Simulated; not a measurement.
Wanted: the native input for a run.

| Quantity | Value |
| --- | --- |
| Task | single point |
| Functional | PBE |
| Potentials or basis | all-electron LAPW, scalar-relativistic |
| Cutoff | 586 eV (chosen from the basis error) |
| Basis error allowed | 0.001 eV/atom |
| k mesh | 6 × 6 × 5 |
| Occupations | fermi-dirac, width 0.05 eV |
| Spin | no spin polarisation |

Crystal: SiO2.

```
Si O
1.0
     4.91497    0.00000    0.00000
    -2.45748    4.25649    0.00000
     0.00000    0.00000    5.43130
Si O
3 6
Cartesian
  2.3094 0.0230 1.8062
  -1.1656 2.0050 3.6080
  1.2747 2.2852 0.0150
  2.7241 2.5818 4.8088
  3.2312 0.6235 2.9711
  1.3293 1.1249 1.1682
  -1.0409 3.0775 2.4166
  0.7735 3.6298 0.6557
  0.3096 1.7226 4.2713
```

The cell comes from a database or a generator and needn't be the stable form of this composition.

The cell isn't the ideal one: atoms moved at random, drawn with an rms of 0.05 Å.

The input as run:

input.yaml

```yaml
crystal:
  lattice:
    - [4.9149661767, 0.0, 0.0]
    - [-2.4574830884, 4.2564855678, 0.0]
    - [0.0, 0.0, 5.43130114]
  atoms:
    - { symbol: Si, position: [0.47258, 0.005401, 0.332549] }
    - { symbol: Si, position: [-0.001627, 0.471035, 0.664302] }
    - { symbol: Si, position: [0.527787, 0.536886, 0.002755] }
    - { symbol: O, position: [0.857533, 0.606563, 0.885378] }
    - { symbol: O, position: [0.730657, 0.146489, 0.547029] }
    - { symbol: O, position: [0.402593, 0.264281, 0.215079] }
    - { symbol: O, position: [0.149731, 0.723009, 0.444939] }
    - { symbol: O, position: [0.583754, 0.852764, 0.120726] }
    - { symbol: O, position: [0.265342, 0.40471, 0.78643] }
kpoints:
  mp_grid: { grid: [6, 6, 5] }
scf:
  occupations: { method: fermi_dirac, width: 0.05 }
hamiltonian:
  xc: pbe
  pseudopotentials: { kind: all_electron, lapw: { basis_error: 0.001 } }
output:
  forces: true
  stress: true
  eigenvalues: true
  populations: true
```

Potentials or basis: all-electron LAPW, scalar-relativistic.

The run is started by

```console
$ dft run input.yaml --threads 8 --pin off --max-ram 24576MiB --backend cpu --events-out ev --progress --plain --runs-dir out
```

It gave:

| Quantity | Value |
| --- | --- |
| Pressure | 4.9 GPa |
| Largest force | 1.969 eV/Å |
| Band gap on the k mesh | 5.84 eV, indirect (least direct gap 6.14 eV) |
| Loewdin charges | Si +1.81, +1.79, +1.80; O -0.79, -0.80 e |

Caveat: the atomic charges don't sum to the cell's charge; an odd mesh through Γ misses points on the zone boundary, where band edges often lie.

Wall time 110 s on 8 threads of Intel(R) Xeon(R) Platinum 8259CL CPU @ 2.50GHz (Skylake/Cascade Lake), with other jobs on the host, peak memory 2.4 GiB.
